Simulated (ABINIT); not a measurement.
The system is SrC2.

```
CELL_PARAMETERS angstrom
2.51733 1.45338 2.30666
-2.51733 1.45338 2.30666
0.00000 -2.90676 2.30666
ATOMIC_POSITIONS crystal
Sr 0.00000 0.00000 0.00000
C 0.40844 0.40844 0.40844
C 0.59156 0.59156 0.59156
```

The cell comes from a database or a generator and needn't be the stable form of this composition.

* Program: ABINIT 10.8.3 (patched build)
* Task: single point
* Functional: PBE
* Potentials or basis: JTH PAW PBE v2.0
* Cutoff: 517 eV
* k mesh: 7 × 7 × 7
* Occupations: fermi-dirac, width 0.05 eV
* Spin: no spin polarisation

On this cell: pressure -0.4 GPa; largest force 0.068 eV/Å; band gap on the k mesh 1.82 eV, indirect (least direct gap 2.57 eV).

The same run follows on a disturbed copy (atoms moved at random, drawn with an rms of 0.05 Å):

```
Sr C
1.0
     2.51733    1.45338    2.30666
    -2.51733    1.45338    2.30666
     0.00000   -2.90676    2.30666
Sr C
1 2
Direct
  0.00003 0.00690 0.00859
  0.41761 0.41417 0.41801
  0.60337 0.59920 0.58909
```

Task: What changes?

Result: The energy moves by +4.0 meV/atom; pressure 1.1 GPa; largest force 1.200 eV/Å; band gap on the k mesh 1.82 eV, indirect (least direct gap 2.62 eV).

Forces on the atoms (eV/Å):
```
Sr   0.028  0.036  0.032
C   -0.007  0.026 -1.200
C   -0.021 -0.062  1.168
```

Stress tensor (GPa, compression positive):
```
-0.15  0.03  0.02
 0.03 -0.73  0.54
 0.02  0.54  4.23
```

Caveats: the atomic spheres overlap; an odd mesh through Γ misses points on the zone boundary, where band edges often lie.

Cost: of two timed runs behind this (PBE single point; inputs of 3 atoms), the shorter needed 21 s of wall time and the longer 73 s, on one thread of Arm Neoverse V2. Launch command: `abinit run.abi > log 2>&1`. The hosts were shared with other jobs, which can slow a run.
